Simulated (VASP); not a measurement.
## Sn4Pt: single point with PBE

Crystal: Sn4Pt.

```
CELL_PARAMETERS angstrom
3.21300 -5.69050 0.00000
3.21300 5.69050 0.00000
0.00000 0.00000 6.39700
ATOMIC_POSITIONS crystal
Sn 0.20200 0.45200 0.17300
Sn 0.54800 0.79800 0.82700
Sn 0.70200 0.95200 0.32700
Sn 0.04800 0.29800 0.67300
Sn 0.29800 0.04800 0.32700
Sn 0.95200 0.70200 0.67300
Sn 0.79800 0.54800 0.17300
Sn 0.45200 0.20200 0.82700
Pt 0.00000 0.00000 0.00000
Pt 0.50000 0.50000 0.50000
```

```
Program             : VASP 6.6.1
Task                : single point
Functional          : PBE
Potentials or basis : VASP PAW PBE potentials, release 64 (Sn_d, Pt)
Cutoff              : 520 eV
k mesh              : 4 × 4 × 4
Occupations         : gaussian, width 0.1 eV
Spin                : no spin polarisation
```

```json
{"Pressure": "5.8 GPa", "Largest force": "0.554 eV/Å", "Band gap on the k mesh": "none (metal or under the smearing width)"}
```

Forces in eV/Å, atoms in the order of the input:
```
Sn   0.293  0.410 -0.230
Sn  -0.293  0.410  0.230
Sn   0.293  0.410  0.230
Sn  -0.293  0.410 -0.230
Sn  -0.293 -0.410  0.230
Sn   0.293 -0.410 -0.230
Sn  -0.293 -0.410 -0.230
Sn   0.293 -0.410  0.230
Pt   0.000  0.000  0.000
Pt   0.000  0.000  0.000
```

Stress tensor (GPa, compression positive):
```
5.08 0.00 0.00
0.00 6.89 0.00
0.00 0.00 5.52
```

Levels at points of the mesh, in eV from the Fermi level:
```tsv
k point	band 62	band 63	band 64	band 65	band 66	band 67	band 68	band 69	band 70	band 71
(0.00, 0.00, 0.00)	-2.59	-2.41	-2.34	-0.78	-0.67	-0.35	-0.01	0.16	0.25	0.90
(0.50, 0.00, 0.00)	-2.39	-1.69	-1.69	-1.21	-1.21	1.15	1.15	1.38	1.38	2.21
(0.50, 0.50, 0.00)	-2.36	-1.96	-1.89	-0.78	-0.54	-0.01	0.97	1.44	1.86	2.00
(0.00, 0.00, 0.50)	-3.12	-2.63	-2.63	-1.31	-1.31	2.53	2.53	2.67	2.67	2.97
(0.50, 0.00, 0.50)	-1.79	-1.24	-1.24	-0.79	-0.79	0.35	0.35	1.10	1.10	1.61
(0.50, 0.50, 0.50)	-1.29	-1.05	-1.05	-0.41	-0.41	0.30	0.30	0.98	0.98	1.59
```

It took 8.8 min on 1 thread of Intel(R) Xeon(R) Platinum 8259CL CPU @ 2.50GHz (Skylake/Cascade Lake), on a shared host, peak memory 0.5 GiB.

The run has no spin-orbit coupling, so splittings on Pt are missing.
